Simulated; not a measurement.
The system is YbP.

```
Yb P
1.0
     0.00000    2.77575    2.77575
     2.77575    0.00000    2.77575
     2.77575    2.77575    0.00000
Yb P
1 1
Direct
  0.50000 0.50000 0.50000
  0.00000 0.00000 0.00000
```

Base run:

- Program: an electronic-structure code
- Functional: PBEsol
- Potentials or basis: built-in PAW
- Cutoff: 420 eV (not typed: the program's choice for these potentials)
- k mesh: 8 × 8 × 8
- Occupations: fermi-dirac, width 0.05 eV
- Spin: collinear spin, ferromagnetic start
- Starting moments: [1.0, 0.0] μB
- Hubbard terms: Yb f U = 5 eV

Its results: band gap on the k mesh none (metal or under the smearing width); pressure 1.5 GPa; net moment 0.00 μB per cell.

**Question.** After a change of settings the same cell gave: band gap on the k mesh none (metal or under the smearing width); pressure 2.0 GPa; net moment 0.00 μB per cell. Which change was it?
A. hubbard terms from Yb f U = 5 eV to Yb f U = 6 eV
B. hubbard terms from Yb f U = 5 eV to none; hubbard projectors from ortho-atomic (the default) to none
C. hubbard terms from Yb f U = 5 eV to Yb f U = 4 eV

**Answer.** A.

Caveats: the magnetic or orbital state may not be the lowest; spin-orbit coupling is left out, which moves the levels of the heavy elements; the PAW data sets come from PBE, with cores solved anew for the run's functional, which leaves a small shift of forces and pressure.

Timing: 8 timed runs behind this (inputs of 2 atoms) needed 6.7 to 47 s of wall time each (median 33 s), on 2 threads of Arm Neoverse V1. Launch command: `dft run input.yaml --threads 2 --pin off --max-ram 5632MiB --backend cpu --events-out ev --progress --plain --runs-dir out`. The hosts were shared, so the times are rough. The program was a development build.
